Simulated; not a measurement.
Runs of the program on SrAsPt. Symmetry: P6_3/mmc, No. 194, hexagonal system. The conventional cell has a = 4.258 Å, b = 4.258 Å, c = 9.063 Å, α = 90.00°, β = 90.00°, γ = 120.00°. Pt (site symmetry -6m2) is surrounded by 3 As at 2.46 Å. Sr (site symmetry -3m) has 6 Pt at 3.34 Å and 6 As at 3.34 Å as nearest neighbours. As (site symmetry -6m2) has 3 Pt at 2.46 Å as nearest neighbours. The cell is a database's computed one.

| task | spin | cell | points for each segment of the path | target pressure (GPa) | gap on the mesh (eV) | pressure (GPa) |
| --- | --- | --- | --- | --- | --- | --- |
| band structure | off | as given | 14 | - | none | -0.1 |
| relaxation of cell and atoms | off | relaxed to 5 GPa | - | 5 | none | 5.0 |
| band structure | SOC, no magnetisation | as given | 14 | - | none | (a) |
| relaxation of cell and atoms | off | relaxed | - | 0 | none | 0.0 |
| relaxation of cell and atoms | off | relaxed to 2 GPa | - | 2 | none | 2.0 |
| relaxation of cell and atoms | off | relaxed to 20 GPa | - | 20 | none | 20.0 |
| relaxation of cell and atoms | off | relaxed to 30 GPa | - | 30 | none | 30.0 |
| relaxation of cell and atoms | off | relaxed to 10 GPa | - | 10 | none | 10.0 |

Alike in all rows: level r2SCAN; potentials or basis built-in PAW; k mesh 7 × 7 × 3; cutoff (eV) 500; smearing fermi-dirac 0.05 eV.

Question: Estimate the missing entries.

Answer: (a) -0.3.

Caveats: the PAW data sets come from PBE, with cores solved anew for the run's functional, which leaves a small shift of forces and pressure; the plane-wave basis is chosen anew once the cell has moved, so the energies of steps on either side of that aren't comparable (some runs); spin-orbit coupling is left out, which moves the levels of the heavy elements (some runs).

A k mesh can miss the band edges, and rows without SOC leave out spin-orbit coupling on As, Pt, Sr.

A gap of «none» marks a metal or a gap under the smearing width.

Wall time of the runs with 6 atoms in the input: r2SCAN band structure, 24 s on 2 threads of Intel Xeon 6975P-C (Granite Rapids); r2SCAN cell relaxation (6 runs), 31 to 85 s each on 2 threads of Arm Neoverse V2; r2SCAN band structure with spin-orbit coupling, 2.9 min on 2 threads of Intel Xeon 6975P-C (Granite Rapids). Launch command: `dft run input.yaml --threads 2 --pin off --max-ram 5632MiB --backend cpu --events-out ev --progress --plain --runs-dir out`. The times give a sense of scale, and aren't a controlled comparison. The hosts were shared with other jobs. The program was a development build.
